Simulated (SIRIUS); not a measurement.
Write the native input for SIRIUS 7.12.0 that does the following.

| Property | Result |
| --- | --- |
| Task | single point |
| Functional | PBEsol |
| Potentials or basis | PseudoDojo 0.4.1 PBEsol standard (scalar relativistic) |
| Cutoff | 1202 eV |
| Density cutoff | 4809 eV |
| k mesh | 9 × 9 × 7 |
| Occupations | fermi-dirac, width 0.05 eV |
| Spin | no spin polarisation |
| Libxc names | ["XC_GGA_X_PBE_SOL", "XC_GGA_C_PBE_SOL"] |
| Energy tol | 1e-08 Ha |
| Density tol | 1e-06 |
| Mixer | anderson |
| Mixing beta | 0.7 |
| Max scf | 100 |
| Radial cutoff for the potentials' integrals | 6.5 bohr |

Crystal: NbRh.

```
Rh Nb
1.0
     2.84200    0.00000    0.00000
     0.00000    2.84200    0.00000
     0.00000    0.00000    3.80900
Rh Nb
1 1
Direct
  0.49796 0.49400 0.50008
  0.99886 0.01433 0.98273
```

The cell isn't the ideal one: atoms moved at random, drawn with an rms of 0.05 Å.

These files were run (other wordings do the same):

sirius.json

```json
{
  "control": {
    "processing_unit": "cpu",
    "verbosity": 2,
    "num_bands_to_print": 23,
    "print_forces": true,
    "print_stress": true
  },
  "parameters": {
    "electronic_structure_method": "pseudopotential",
    "xc_functionals": ["XC_GGA_X_PBE_SOL", "XC_GGA_C_PBE_SOL"],
    "gk_cutoff": 9.4,
    "pw_cutoff": 18.8,
    "ngridk": [9, 9, 7],
    "shiftk": [0, 0, 0],
    "smearing": "fermi_dirac",
    "smearing_width": 0.0018374661,
    "num_bands": 23,
    "num_mag_dims": 0,
    "num_dft_iter": 100,
    "energy_tol": 1e-08,
    "density_tol": 1e-06
  },
  "iterative_solver": {
    "type": "davidson",
    "min_tolerance": 1e-10
  },
  "mixer": {
    "type": "anderson",
    "beta": 0.7,
    "max_history": 8
  },
  "settings": {
    "tol_ne": 1e-10,
    "pseudo_grid_cutoff": 6.5
  },
  "unit_cell": {
    "lattice_vectors": [
      [1.0, 0.0, 0.0],
      [0.0, 1.0, 0.0],
      [0.0, 0.0, 1.340253342716]
    ],
    "lattice_vectors_scale": 5.3706016462,
    "atom_coordinate_units": "lattice",
    "atom_types": ["Rh", "Nb"],
    "atom_files": {
      "Rh": "Rh.json",
      "Nb": "Nb.json"
    },
    "atoms": {
      "Rh": [
        [0.497965, 0.493999, 0.500078]
      ],
      "Nb": [
        [-0.001139, 0.014327, -0.017268]
      ]
    }
  }
}
```

Potentials or basis: PseudoDojo 0.4.1 PBEsol standard (scalar relativistic).

Launch:

```console
$ upf_to_json Rh.upf
$ upf_to_json Nb.upf
$ OMP_NUM_THREADS=1 sirius.scf --input=sirius.json --output=out.json --task=0
```

Results of the run:

```
Pressure               : -0.2 GPa
Largest force          : 0.603 eV/Å
Band gap on the k mesh : none (metal or under the smearing width)
```

Run time: 2.8 min on 1 thread of Intel(R) Xeon(R) 6975P-C (Granite Rapids), with other jobs on the host, peak memory 1.7 GiB.
